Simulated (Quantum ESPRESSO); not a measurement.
BaFeO3 under changes of volume

One of the cells (12.993 Å³/atom); the others are scaled copies at fixed shape and fractional positions:

```
CELL_PARAMETERS angstrom
4.02000 0.00000 0.00000
0.00000 4.02000 0.00000
0.00000 0.00000 4.02000
ATOMIC_POSITIONS crystal
Ba 0.00000 0.00000 0.00000
Fe 0.50000 0.50000 0.50000
O 0.50000 0.00000 0.50000
O 0.00000 0.50000 0.50000
O 0.50000 0.50000 0.00000
```

- Program: Quantum ESPRESSO 7.5
- Functional: PBEsol
- Potentials or basis: GBRV 1.5 PBEsol
- Cutoff: 762 eV
- Density cutoff: 6095 eV
- k mesh: 7 × 7 × 7
- Occupations: fermi-dirac, width 0.05 eV
- Spin: collinear spin, ferromagnetic start
- Starting moments: [0.0, 3.0, 0.0, 0.0, 0.0] μB

```csv
volume (Å³/atom),energy over the lowest point (meV/atom),pressure (GPa),moment (μB per cell)
12.213,0.00,-3.5,3.83
12.473,?,?,?
12.733,19.89,-9.0,3.86
12.993,36.13,-11.3,3.87
13.253,55.98,-13.3,3.88
13.513,78.99,-15.1,3.90
13.773,104.72,-16.6,3.92
```

**Question.** What does the run at 12.473 Å³/atom give?

**Answer.** Energy over the lowest point 7.69 meV/atom; pressure -6.4 GPa; moment 3.85 μB per cell.

Worked out: A Birch-Murnaghan fit of order 3 (a polynomial in V^(-2/3)) to the other rows has its minimum at 11.97 Å³/atom, just outside them, with B0 = V·E''(V) = 165 GPa and B' = 4.7. It gives 7.65 meV/atom at 12.473 Å³/atom, against the run's 7.69, and -dE/dV = -6.2 GPa, against -6.4. A straight line through the other rows of the moment, of slope 0.0555 μB per Å³/atom, gives 3.84 μB, against the run's 3.85.

Energies are extrapolated to zero smearing.

Caveats: a cell with one magnetic atom can't hold antiferromagnetic order, which such compounds often take.

Timing: 7 timed runs behind this (PBEsol single point; inputs of 5 atoms) took 49 to 63 s of wall time each (median 58 s), on 2 MPI ranks of Arm Neoverse V2. Launch command: `OMP_NUM_THREADS=1 mpirun -n 2 pw.x -nk 2 -in pw.in > pw.out`. The hosts were shared with other jobs, which can slow a run.
